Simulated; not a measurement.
## LaBe13, one structure, two calculations

Cell: a computed structure from the Materials Project (it need not be an observed phase), ions relaxed with PBE at fixed cell.

```cif
data_LaBe13
_symmetry_space_group_name_H-M 'Fm-3c'
_symmetry_Int_Tables_number 226
_cell_length_a 10.4075
_cell_length_b 10.4075
_cell_length_c 10.4075
_cell_angle_alpha 90.000
_cell_angle_beta 90.000
_cell_angle_gamma 90.000
loop_
_atom_site_label
_atom_site_type_symbol
_atom_site_symmetry_multiplicity
_atom_site_Wyckoff_symbol
_atom_site_fract_x
_atom_site_fract_y
_atom_site_fract_z
La La 8 a 0.2500 0.7500 0.7500
Be3 Be 8 b 0.5000 0.0000 0.0000
Be5 Be 96 i 0.8881 0.5000 0.1751
```

One atom of each set is listed; the run and its k-mesh use a cell of 28 atoms with edges of 7.36, 7.36, 7.36 Å.

First run. Level of theory: DFT, PBE, plane waves and PAW, scalar-relativistic, 420 eV cutoff, Γ-centred 6×6×6 k-points, Fermi–Dirac smearing 0.05 eV.

```tsv
site	V_zz (10²¹ V/m²)	η
Be5	0.15	0.36
```

Second run. The same atoms and settings, except that spin–orbit coupling is included (fully relativistic PAW files).

(1) What does the second run give?

Answers

(1) 

```json
{"site": "Be5", "V_zz": "0.15", "η": "0.37", "change of V_zz": "0.00"}
```

No V_zz moves by more than 0.01. Sites without a gradient aren't listed.

The run finds no gap above 0.1 eV (a metal, or nearly one), so the gradients can move by 10 % or more with the k-mesh.

Timing: of two timed runs behind this (inputs of 28 atoms), the shorter took 48 s of wall time and the longer 5.7 min, on one thread of Arm Neoverse V1. Launch command: `dft run input.yaml --threads 1 --pin off --max-ram 2560MiB --backend cpu --events-out ev --progress --plain --runs-dir out`. The hosts were shared, and the program was a development build.
